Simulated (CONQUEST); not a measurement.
**Pb: equation of state with PBE**

Pb:

```
CELL_PARAMETERS angstrom
3.50021 0.00000 0.00000
0.00000 3.50021 0.00000
0.00000 0.00000 4.95004
ATOMIC_POSITIONS crystal
Pb 0.00000 0.00000 0.00000
Pb 0.50000 0.50000 0.50000
```

- Program: CONQUEST 1.3
- Task: equation of state
- Functional: PBE
- Potentials or basis: PseudoDojo NC PBE, DZP, grid of 36 × 36 × 48 points
- k mesh: 8 × 8 × 6
- Occupations: fermi-dirac, width 0.05 eV
- Spin: no spin polarisation
- Solver: diagonalisation
- SCF tolerance: 1e-06

```json
{
 "Equilibrium volume": "32.64 Å³/atom (rough: see the caveat)",
 "Bulk modulus": "35 GPa (rough)"
}
```

Energy against volume, from the lowest point:
```csv
volume (Å³/atom),energy (meV/atom)
28.503,74.09
29.110,50.96
29.716,33.26
30.323,20.26
30.929,9.66
31.535,3.00
32.142,0.00
```

All runs of the series together: 2.5 min on 1 thread of Intel(R) Xeon(R) 6975P-C (Granite Rapids), on a shared host.

Caveat: the minimum lies near or beyond the end of the volumes run; the DZP basis gives volumes some 2 % larger than converged bases do, and moduli off by several per cent; the basis of atomic orbitals isn't converged, which shifts pressures, moduli and gaps. The run has no spin-orbit coupling, so splittings on Pb are missing.
